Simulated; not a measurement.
Relaxing Al2CdS4

Level of theory: DFT PBEsol, scalar-relativistic, plane waves, PAW. Cutoff 420 eV, Γ-centred k mesh, Gaussian smearing, no spin polarisation in the final step.

The start is a database structure of Al2CdS4, space group I-4 (No. 82).

```xyz
7
Lattice="-2.7820 2.7820 5.1600 2.7820 -2.7820 5.1600 2.7820 2.7820 -5.1600" Properties=species:S:1:pos:R:3 pbc="T T T"
Al    0.0000    2.7820    2.5800
Al    0.0000    0.0000    0.0000
Cd    0.0000    0.0000    5.1600
S     1.3910    1.3354    1.3416
S     1.3354    4.1730   -1.3416
S     1.3910    1.4466    6.5016
S     1.4466   -1.3910    3.8184
```

Steps on the 4×4×4 mesh (7 atoms). 4 of 4 steps are shown, and the free energy counts from the last. Trial steps that were taken back and renewals of the plane-wave basis can be among the rows.

```
step  ΔF (meV/atom) V (Å³/atom) P (GPa) largest force component (eV/Å)
   1           73.4        22.82    -2.35                           1.469
   2            4.5        22.14    -1.17                           0.354
   3           -0.1        22.01     0.09                           0.015
   4            0.0        22.01     0.09                           0.015
```

A final relaxation ran on a 6×6×6 mesh. The relaxed crystal, I-4 (No. 82):

```
Al Cd S
1.0
    -2.75985    2.75985    5.08172
     2.75985   -2.75985    5.08172
     2.75985    2.75985   -5.08172
Al Cd S
2 1 4
Direct
  0.75000 0.25000 0.50000
  0.00000 0.00000 0.00000
  0.50000 0.50000 0.00000
  0.36789 0.36387 0.45978
  0.63613 0.09591 0.00402
  0.90409 0.90811 0.54022
  0.09189 0.63211 0.99598
```

For Al2CdS4, the volume per atom is 22.12 Å³ and the density is 3.16 g/cm³. The energy over the elements is -0.968 eV/atom and the gap on the 6×6×6 mesh is 2.83 eV.

Formation energies are uncorrected and refer to the elements' standard structures at the same level.

The final run used a 6×6×6 mesh on its 7-atom cell and 0.02 eV smearing.

Symmetry constrained the relaxation, so the result can be a saddle point.

Cost: 3 runs of about 0.96 core-minutes in all, on Intel Xeon Platinum 8375C (Ice Lake) (shared hosts).